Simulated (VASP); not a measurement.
A calculation with VASP 6.6.1 of NbB2 (ASE script, structure from a CIF):

run.py

```python
from ase.calculators.vasp import Vasp
from ase.dft.bandgap import bandgap
from ase.io import read

atoms = read('NbB2.cif', primitive_cell=True, subtrans_included=False)
calc = Vasp(
    directory='calc',
    xc='lda',
    pp='LDA',
    setups='recommended',
    pp_version='54',
    prec='Accurate',
    encut=520,
    ediff=1e-06,
    ismear=0,
    sigma=0.05,
    lreal=False,
    lasph=True,
    nelm=100,
    algo='Fast',
    isif=2,
    lwave=False,
    lcharg=False,
    kpts=[10, 10, 8],
    gamma=True,
    nbands=16,
)
atoms.calc = calc

print('energy (eV):', atoms.get_potential_energy())
print('free energy (eV):', atoms.get_potential_energy(force_consistent=True))
print('forces (eV/A):')
print(atoms.get_forces())
print('stress (eV/A^3, Voigt):', atoms.get_stress())
print('Fermi level (eV):', calc.get_fermi_level())
gap, top, bottom = bandgap(calc)
print('band gap (eV):', gap, 'from (spin, k, band)', top, 'to', bottom)
```

Contents of NbB2.cif:

```cif
data_NbB2
_cell_length_a 3.08600000
_cell_length_b 3.08600000
_cell_length_c 3.30600000
_cell_angle_alpha 90.00000000
_cell_angle_beta 90.00000000
_cell_angle_gamma 120.00000000
_space_group_name_H-M_alt 'P6/mmm'
_space_group_name_Hall '-P 6 2'
_space_group_IT_number 191
loop_
_space_group_symop_operation_xyz
'x,y,z'
'-x,-y,-z'
'x-y,x,z'
'-x+y,-x,-z'
'-y,x-y,z'
'y,-x+y,-z'
'-x,-y,z'
'x,y,-z'
'-x+y,-x,z'
'x-y,x,-z'
'y,-x+y,z'
'-y,x-y,-z'
'-y,-x,-z'
'y,x,z'
'-x,-x+y,-z'
'x,x-y,z'
'-x+y,y,-z'
'x-y,-y,z'
'y,x,-z'
'-y,-x,z'
'x,x-y,-z'
'-x,-x+y,z'
'x-y,-y,-z'
'-x+y,y,z'
loop_
_atom_site_label
_atom_site_type_symbol
_atom_site_symmetry_multiplicity
_atom_site_Wyckoff_symbol
_atom_site_fract_x
_atom_site_fract_y
_atom_site_fract_z
_atom_site_occupancy
Nb1 Nb 1 a 0.0000000000 0.0000000000 0.0000000000 1
B1 B 2 d 0.6666666667 0.3333333333 0.5000000000 1
```

Potentials or basis: VASP PAW LDA potentials, release 54 (Nb_sv, B).

Launch:

```console
$ python run.py
```

Write the same calculation in another form: native input, structure from a POSCAR.

As run:

The input INCAR:

```
PREC = Accurate
ENCUT = 520
EDIFF = 1E-7
ISMEAR = 0
SIGMA = 0.05
LREAL = False
LASPH = True
NELM = 80
ALGO = Normal
ISIF = 2
LWAVE = False
LCHARG = False
NBANDS = 16
```

File KPOINTS:

```
Automatic mesh
0
Gamma
  10 10 8
```

Contents of POSCAR:

```
NbB2
3.086
    1.000000000000      0.000000000000      0.000000000000
   -0.500000000000      0.866025403791      0.000000000000
    0.000000000000      0.000000000000      1.071289695399
Nb B
1 2
Direct
    0.0000000000      0.0000000000      0.0000000000
    0.6666666667      0.3333333333      0.5000000000
    0.3333333333      0.6666666667      0.5000000000
```

Potentials or basis: VASP PAW LDA potentials, release 54 (Nb_sv, B).

Launch:

```sh
$ cat potpaw_LDA.54/Nb_sv/POTCAR potpaw_LDA.54/B/POTCAR > POTCAR
$ mpirun -np 1 vasp_std > vasp.out
```

Both were run:

|  | ASE script, structure from a CIF | native input, structure from a POSCAR |
| --- | --- | --- |
| Pressure | -5.0 GPa | -5.0 GPa |
| Band gap on the k mesh | none (metal or under the smearing width) | none (metal or under the smearing width) |

Keys that steer only the numerical path or the files written may differ.

Run times: of two timed runs behind this (LDA single point; inputs of 3 atoms), the shorter needed 21 s of wall time and the longer 60 s, on one MPI rank of Intel Xeon Platinum 8488C (Sapphire Rapids). The hosts were shared with other jobs.
